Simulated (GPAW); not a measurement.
The system is Ni3Ge.

```
Ge Ni
1.0
     3.53033    0.00000    0.00000
     0.00000    3.53033    0.00000
     0.00000    0.00000    3.53033
Ge Ni
1 3
Direct
  0.00000 0.00000 0.00000
  0.50000 0.50000 0.00000
  0.00000 0.50000 0.50000
  0.50000 0.00000 0.50000
```

The cell comes from a database or a generator and needn't be the stable form of this composition.

* Program: GPAW 26.7.0
* Task: relaxation of cell and atoms
* Functional: PBEsol
* Dispersion: D3(BJ)
* Potentials or basis: PAW data sets generated in the run's folder for this functional
* Cutoff: 600 eV
* Basis: pw
* k mesh: 6 × 6 × 6
* Occupations: fermi-dirac, width 0.05 eV
* Spin: collinear spin, ferromagnetic start
* Starting moments: [0.0, 1.0, 1.0, 1.0] μB

At the start: pressure -5.1 GPa; volume 11.00 Å³/atom.

Where does the relaxation end?

Over 3 steps the energy falls by 4.0 meV/atom and the volume is 10.75 Å³/atom (-2.3 %); space group Pm-3m (No. 221, to 0.05 Å); moment 0.00 μB per cell.

Step by step:
```tsv
step	energy change (eV)	largest force (eV/Å)	pressure (GPa)	volume (Å³)
1	0.0000	0.0000	-5.13	44.00
2	-0.0049	0.0000	-4.31	43.83
3	-0.0159	0.0000	0.16	42.99
```

Final structure:
```
Ge Ni
1.0
     3.50310    0.00000    0.00000
     0.00000    3.50310    0.00000
     0.00000    0.00000    3.50310
Ge Ni
1 3
Direct
  0.00000 0.00000 0.00000
  0.50000 0.50000 0.00000
  0.00000 0.50000 0.50000
  0.50000 0.00000 0.50000
```

Caveat: each step starts from the last one's moments, so a moment once lost doesn't come back; the stock nickel data set gives pressures a few GPa off other programs; the real-space grid changes only in steps as the cell moves; pairwise dispersion overbinds metals, which lowers pressure and volume.

The PBEsol+D3(BJ) cell relaxation behind this (4 atoms in its input) needed 2.3 min of wall time on one thread of Arm Neoverse V1. The host was shared with other jobs, which can slow a run.
